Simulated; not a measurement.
## Ga2P3H3O9: a ladder of calculations

Cell of run 1: a COD entry, ions relaxed with PBE at fixed cell.

Space group P6_3/m (No. 176); a = 7.9138, c = 7.2406 Å, γ = 120.00°.

| site | Wyckoff | site symmetry | x | y | z |
| --- | --- | --- | --- | --- | --- |
| Ga | 4f | 3.. | 0.3333 | 0.6667 | 0.9515 |
| H | 6h | m.. | 0.1804 | 0.1487 | 0.2500 |
| P | 6h | m.. | 0.0478 | 0.6961 | 0.2500 |
| O17 | 12i | 1 | 0.1672 | 0.7422 | 0.0725 |
| O29 | 6h | m.. | 0.8743 | 0.4809 | 0.2500 |

One atom of each set is listed.

All runs are DFT with the program (plane waves and PAW, scalar-relativistic unless spin–orbit coupling is named, Γ-centred meshes, Fermi–Dirac smearing where given) in this cell.

Run 1: PBE, atoms relaxed; 420 eV, 3×3×3 k-points, smearing 0.02 eV.
Run 2: r2SCAN, at the relaxed atoms; 500 eV, 3×3×3 k-points, smearing 0.02 eV.
Run 3: PBE, at the relaxed atoms; 550 eV, 3×3×3 k-points, smearing 0.02 eV.

```json
{"run": "1", "Ga V_zz (η)": "1.45 (0.00)", "H V_zz (η)": "1.73 (0.01)", "P V_zz (η)": "-3.18 (0.34)", "O17 V_zz (η)": "10.56 (0.39)", "O29 V_zz (η)": "9.39 (0.67)"}
{"run": "2", "Ga V_zz (η)": "?", "H V_zz (η)": "?", "P V_zz (η)": "?", "O17 V_zz (η)": "?", "O29 V_zz (η)": "?"}
{"run": "3", "Ga V_zz (η)": "1.44 (0.00)", "H V_zz (η)": "1.72 (0.01)", "P V_zz (η)": "-3.18 (0.34)", "O17 V_zz (η)": "10.58 (0.39)", "O29 V_zz (η)": "9.40 (0.67)"}
```

V_zz in 10²¹ V/m².

Problem. Estimate the row of run 2.

Solution. Ga: 1.52 (0.00); H: 1.70 (0.01); P: -3.10 (0.40); O17: 10.62 (0.39); O29: 9.55 (0.64). It lies nearest to run 3, from whose tensors on these sites it differs by 0.23 at most (largest principal value of the difference, on O29). Taken one at a time, the functional (r2SCAN with its higher cutoff) moves the tensors on these sites by up to 0.24 (largest principal value of the change, on O29), the cutoff by 0.02 (O17).

In run 2 the atoms aren't at the calculated equilibrium (largest force 0.45 eV/Å). The entry's hydrogen positions were far off; the other atoms hardly move on relaxation.

Time and hardware: 3 timed runs behind this (inputs of 34 atoms) took 50 s to 3.2 min of wall time each, on one thread of Intel Xeon Platinum 8259CL (Skylake/Cascade Lake). Launch command: `dft run input.yaml --threads 1 --pin off --max-ram 3072MiB --backend cpu --events-out ev --progress --plain --runs-dir out`. The hosts were shared with other jobs. The program was a development build.
